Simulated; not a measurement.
# CeAg: single run

Run with:

```bash
dft run input.yaml --threads 1 --pin off --max-ram 2560MiB --backend cpu --events-out ev --progress --plain --runs-dir out
```

The input file (plane waves):

```yaml
crystal:
  lattice:
    - [3.70646449, 3.70646449, 0.0]
    - [3.70646449, -3.70646449, 0.0]
    - [0.0, 0.0, 3.77783797]
  atoms:
    - { symbol: Ag, position: [0.0, 0.0, 0.0] }
    - { symbol: Ag, position: [0.5, 0.5, 0.0] }
    - { symbol: Ce, position: [0.0, 0.5, 0.5], spin: 1.0 }
    - { symbol: Ce, position: [0.5, 0.0, 0.5], spin: 1.0 }
kpoints:
  mp_grid: { grid: [4, 4, 5], shift: [0, 0, 0] }
magnetization:
  spin_polarized: true
scf:
  occupations: { method: fermi_dirac }
  max_iter: 75
hamiltonian:
  pseudopotentials: { kind: paw }
  xc: pbe
  hubbard: { sites: [{ species: Ce, l: g, u_eff: 30.0 }] }
basis:
  ecutwfc: 420
output:
  forces: true
  stress: true
  eigenvalues: true
```

Origin of the cell: a database entry, scaled a little.

Output:

```
Error: YAML parse error: error: line 21 column 12: hamiltonian.hubbard: unknown variant `g`, expected one of `s`, `p`, `d`, `f`
  --> <input>:21:12
   |
19 |   pseudopotentials: { kind: paw }
20 |   xc: pbe
21 |   hubbard: { sites: [{ species: Ce, l: g, u_eff: 30.0 }] }
   |            ^ hamiltonian.hubbard: unknown variant `g`, expected one of `s`, `p`, `d`, `f`
22 | basis:
23 |   ecutwfc: 420
   |
```

Q: What went wrong?

A: It holds a U on a shell that isn't there: `hamiltonian.hubbard` typed as { sites: [{ species: Ce, l: g, u_eff: 30.0 }] }. The input was rejected before any iteration.

The run behind this (4 atoms in its input) lasted 0.01 s of wall time on one thread of Intel Xeon Gold 6455B (Sapphire Rapids). The host was shared, and the program was a development build.
